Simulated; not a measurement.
input.yaml

```yaml
crystal:
  lattice:
    - [4.0, 0.0, 0.0]
    - [0.0, 4.0, 0.0]
    - [0.0, 0.0, 4.0]
  atoms:
    - { symbol: Sn, position: [0.0, 0.0, 0.0] }
    - { symbol: Pt, position: [0.0, 0.5, 0.5] }
    - { symbol: Pt, position: [0.5, 0.0, 0.5] }
    - { symbol: Pt, position: [0.5, 0.5, 0.0] }
basis:
  ecutwfc: 420
kpoints:
  mp_grid: { grid: [6, 6, 6] }
hamiltonian:
  xc: pbe
scf:
  occupations: { method: gaussian, width: 0.1 }
output:
  forces: true
  stress: true
  eigenvalues: true
relax:
  adjacent_minimum: "off"
  f_tol: 0.05
  max_steps: 80
  cell: { stress_tol: 0.5 }
```

Command:
```bash
dft run input.yaml --threads 1 --pin off --max-ram 2560MiB --backend cpu --events-out ev --progress --plain --runs-dir out
```

Level of theory: DFT PBE, scalar-relativistic, plane waves, PAW.

Part of what the program printed, abridged (final results; tables in files aren't shown):

```
SCF 5 converged in 6 iterations: F = -43594.736266 eV  dr2 = 2.55e-13
SCF converged after 6 iterations
Free energy (F): -43594.736266 eV
Harris-Foulkes:  -43594.736266 eV  (|F-HF|=2.18e-11)
Internal energy: -43594.730369 eV  (E = F + TS)
E sigma→0 (E₀):  -43594.733317 eV
Entropy (-TS):   -0.005897 eV (-1.474 meV/atom)
Fermi energy:    20.519712 eV
--- Per-component energies (eV) ---
  E_band       = -491.473221
  E_kinetic    = 2103.980621
  E_local      = -5379.369667  (includes V_loc(G=0)·N_el)
  E_nonlocal   = 569.532884
  E_hartree    = 2224.142347
  E_xc         = -1167.728154
  E_vxc        = -1004.845753  (∫ρ·V_xc dr)
  E_paw        = -32503.952031  (= ΣΔE_a)
  E_vpaw       = -1229.056633  (= ΣTr[D̂ρ^β])
  E_aug_tail   = 0.000618  (compensation charges beyond the density's cutoff)
  E_ewald      = -9441.336987
  E_smearing   = -0.005897  (= −TS)
--- Forces (eV/Å), atoms counted from 1 ---
  atom   1  Sn     0.00000000     0.00000000     0.00000000
  atom   2  Pt     0.00000000     0.00000000     0.00000000
  atom   3  Pt     0.00000000     0.00000000     0.00000000
  atom   4  Pt     0.00000000     0.00000000     0.00000000
--- Stress (GPa, compression-positive) ---
       -0.207380       0.000000       0.000000
        0.000000      -0.207380       0.000000
        0.000000       0.000000      -0.207380
  P = ⅓ Tr σ = -0.2074 GPa (-2.074 kbar)
--- Band table (eV; the first three rows and the last of 20) ---
  k-point 0: bands = ["-77.8296", "-77.8098", "-77.8098", "-32.1800", "-32.1800", "-32.1800", "-32.0680", "-32.0680", "-32.0680", "-31.9524", "-31.9524", "-31.9524", "-1.4633", "-1.4633", "-1.4500", "-1.4500", "-1.4500", "8.9206", "13.7484", "15.0619", "15.0619", "15.1608", "15.1608", "15.1608", "17.9899", "17.9899", "17.9899", "19.2772", "19.2772", "19.3558", "19.3558", "19.3558", "20.0576", "20.5677", "20.5677", "20.5677", "23.0772", "26.3980", "26.3980", "28.1266", "28.1266"]
  k-point 1: bands = ["-77.8284", "-77.8110", "-77.8098", "-32.1719", "-32.1719", "-32.1668", "-32.0703", "-32.0703", "-32.0685", "-31.9670", "-31.9584", "-31.9584", "-1.4602", "-1.4545", "-1.4495", "-1.4471", "-1.4471", "9.2179", "13.9128", "14.8108", "15.2327", "15.2401", "15.2401", "15.3177", "17.4969", "17.4969", "17.8598", "18.1977", "19.1741", "19.2566", "19.2795", "19.2795", "19.7902", "20.5685", "21.1954", "21.1954", "23.4220", "26.3433", "26.4682", "28.1636", "28.1636"]
  k-point 2: bands = ["-77.8254", "-77.8140", "-77.8098", "-32.1525", "-32.1525", "-32.1320", "-32.0775", "-32.0775", "-32.0696", "-32.0045", "-31.9709", "-31.9709", "-1.4539", "-1.4484", "-1.4414", "-1.4414", "-1.4369", "10.0526", "13.4306", "14.7163", "15.3800", "15.3800", "15.3989", "16.0010", "17.0763", "17.0763", "17.3337", "17.5803", "18.5063", "18.5932", "18.5932", "18.8585", "19.4126", "20.5701", "22.6002", "22.8362", "22.8362", "26.2270", "27.0550", "27.0550", "28.0306"]
  k-point 19: bands = ["-77.8164", "-77.8164", "-77.8164", "-32.2170", "-32.1783", "-32.1783", "-32.1783", "-31.9922", "-31.9922", "-31.9922", "-31.9431", "-31.9431", "-1.4637", "-1.4637", "-1.4637", "-1.4137", "-1.4137", "11.2337", "14.4631", "14.4631", "14.4631", "16.7470", "16.7470", "16.7470", "17.1906", "17.1906", "17.1906", "17.9935", "17.9935", "17.9935", "18.4885", "18.4885", "19.8891", "20.1452", "20.1452", "20.1452", "21.1936", "23.8866", "23.8866", "23.8866", "32.7993"]
--- Relaxed structure (4 steps of the walk, 3 accepted, 1 SCFs on fresh bases) ---
  F+E_penalty+E_count = -43594.73626562 eV   max|allowed force component| = 7.954e-30 eV/Å   (the final SCF, on the basis selected at the relaxed cell)
  cell:  # Å, volume = 67.0427 Å³
    - [4.06241111, 0.0, 0.0]
    - [0.0, 4.06241111, 0.0]
    - [0.0, 0.0, 4.06241111]
  atoms:
    - { symbol: Sn, position: [0.0, 0.0, 0.0] }
    - { symbol: Pt, position: [0.0, 0.5, 0.5] }
    - { symbol: Pt, position: [0.5, 0.0, 0.5] }
    - { symbol: Pt, position: [0.5, 0.5, 0.0] }
```

The relaxation met its thresholds.

The k mesh is coarse. Spin–orbit coupling is left out, which can shift energies with elements as heavy as these.

Timing: a run of the PBE cell relaxation behind this (4 atoms in its input) took 9.7 s of wall time on one thread of Intel Xeon 6975P-C (Granite Rapids), with a peak memory of 0.39 GiB. The host was shared, so the time is rough. The program was a development build.
